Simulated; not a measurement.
All numbers below come from an electronic-structure code, DFT LDA, scalar-relativistic, plane waves, PAW. Cutoff 420 eV, Γ-centred k meshes of 216 to 1728 points, fixed occupations in insulators, in metals Fermi–Dirac smearing of 0.15 eV (Gaussian, 0.2 eV, where magnetic), no spin polarisation. Some cells are trial structures made by swapping elements. Values of metals depend on mesh and smearing. Spin–orbit coupling is left out. Each crystal stands at its own equilibrium volume, in the symmetry named.

Problem. Order these crystals by the highest optical frequency at Γ (without the LO field), lowest first.
A. Sn4Pd (Ccce, 10 atoms in the cell, 22.9 Å³/atom, Pd next to 8 Sn)
B. GePt3 (C2/m, 8 atoms in the cell, 14.8 Å³/atom, Ge next to 6 Pt)
C. HfS (P-6m2, 2 atoms in the cell, 16.3 Å³/atom, Hf next to 6 S)
D. MgTe (Pm-3m, 2 atoms in the cell, 23.8 Å³/atom, Mg next to 8 Te)
E. AlN (F-43m, 2 atoms in the cell, 10.2 Å³/atom, Al next to 4 N)

Solution. D (87 cm⁻¹), A (169 cm⁻¹), B (244 cm⁻¹), C (329 cm⁻¹), E (664 cm⁻¹).

Timing: 5 timed runs behind this (LDA phonon) needed 11 s to 26 min of wall time each (median 28 s), on 1 to 4 threads of various AMD EPYC and Intel Xeon processors. The hosts were shared, so the times are rough. The program was a development build.
